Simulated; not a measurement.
Here is a calculation.

run.py

```python
import json

import ase.io
import numpy as np
from ase.calculators.calculator import CalculationFailed, Calculator
from ase.stress import full_3x3_to_voigt_6_stress
from ase.units import GPa
from ase.eos import EquationOfState

import dft as az

class DftCalculator(Calculator):
    implemented_properties = ["energy", "free_energy", "forces", "stress", "magmom"]

    def calculate(self, atoms, properties, system_changes):
        super().calculate(atoms, properties, system_changes)
        structure = atoms.copy()
        structure.set_constraint()
        structure.set_momenta(None)
        structure.set_masses(None)
        outcome = (
            az.Crystal.from_ase(structure)
            .calculation()
            .basis(xc_grid=2)
            .kpoints(10, 10, 6)
            .functional("rpbe")
            .pseudopotentials(kind="paw")
            .scf(tolerance=2e-10)
            .occupations(method="methfessel_paxton", width=0.1)
            .forces()
            .stress()
            .run(threads=2)
        )
        if not outcome.report["converged"]:
            raise CalculationFailed("SCF not converged")
        report = outcome.report
        self.results = {
            "free_energy": report["lagrangian_ev"],
            "energy": report["lagrangian_ev"],
            "forces": np.array(report["forces_ev_ang"]),
            "stress": -GPa * full_3x3_to_voigt_6_stress(report["stress_gpa"]),
            "magmom": report["magnetization_mub"],
        }

np.set_printoptions(precision=5, suppress=True, linewidth=110)
atoms = ase.io.read("Ta2C.cif")
atoms.info.pop("occupancy", None)
atoms.calc = DftCalculator()
cell = atoms.cell.copy()
volumes, energies = [], []
for x in (0.94, 0.96, 0.98, 1.0, 1.02, 1.04, 1.06):
    atoms.set_cell(cell * x ** (1 / 3), scale_atoms=True)
    volumes.append(atoms.get_volume() / len(atoms))
    energies.append(atoms.get_potential_energy() / len(atoms))
    print(f"x {x:.2f}  V = {volumes[-1]:.4f} A^3/atom  E = {energies[-1]:.6f} eV/atom  P = {-atoms.get_stress()[:3].mean() / GPa:.3f} GPa")
v0, e0, b0 = EquationOfState(volumes, energies, eos="vinet").fit()
print(f"V0 = {v0:.4f} A^3/atom, E0 = {e0:.6f} eV/atom, B0 = {b0 / GPa:.2f} GPa")
```

Contents of Ta2C.cif:

```cif
data_Ta2C
_cell_length_a 3.10590000
_cell_length_b 3.10590000
_cell_length_c 4.94640000
_cell_angle_alpha 90.00000000
_cell_angle_beta 90.00000000
_cell_angle_gamma 120.00000000
_space_group_name_H-M_alt 'P1'
_space_group_name_Hall 'P 1'
_space_group_IT_number 1
loop_
_space_group_symop_operation_xyz
'x,y,z'
loop_
_atom_site_label
_atom_site_type_symbol
_atom_site_symmetry_multiplicity
_atom_site_Wyckoff_symbol
_atom_site_fract_x
_atom_site_fract_y
_atom_site_fract_z
_atom_site_occupancy
Ta1 Ta 1 a 0.6666666667 0.3333333333 0.7479900000 1
Ta2 Ta 1 a 0.3333333333 0.6666666667 0.2520100000 1
C1 C 1 a 0.0000000000 0.0000000000 0.0000000000 1
```

Potentials or basis: built-in PAW.

The run is started by

```console
$ python run.py
```

Question: Estimate the bulk modulus at fixed shape and positions.

Answer: 264 GPa.

Question: Estimate the pressure derivative of the bulk modulus.

Answer: 4.1.

Question: What does it give for the equilibrium volume?

Answer: 14.16 Å³/atom.

Energy against volume, from the lowest point:
```csv
volume (Å³/atom),energy (meV/atom)
12.948,98.99
13.223,56.72
13.499,26.91
13.774,8.36
14.050,0.00
14.325,0.85
14.601,10.04
```

Caveat: the potentials were made for another functional, which shifts forces and pressure; the cell was scaled at fixed shape and fractional positions, which overstates the stiffness of a crystal with free parameters, most of all of layers and chains. The run has no spin-orbit coupling, so splittings on Ta are missing.

Cost: the RPBE equation of state behind this (3 atoms in its input) took 22 s (wall time) on 2 threads of Arm Neoverse N1. The host was shared, and the program was a development build.
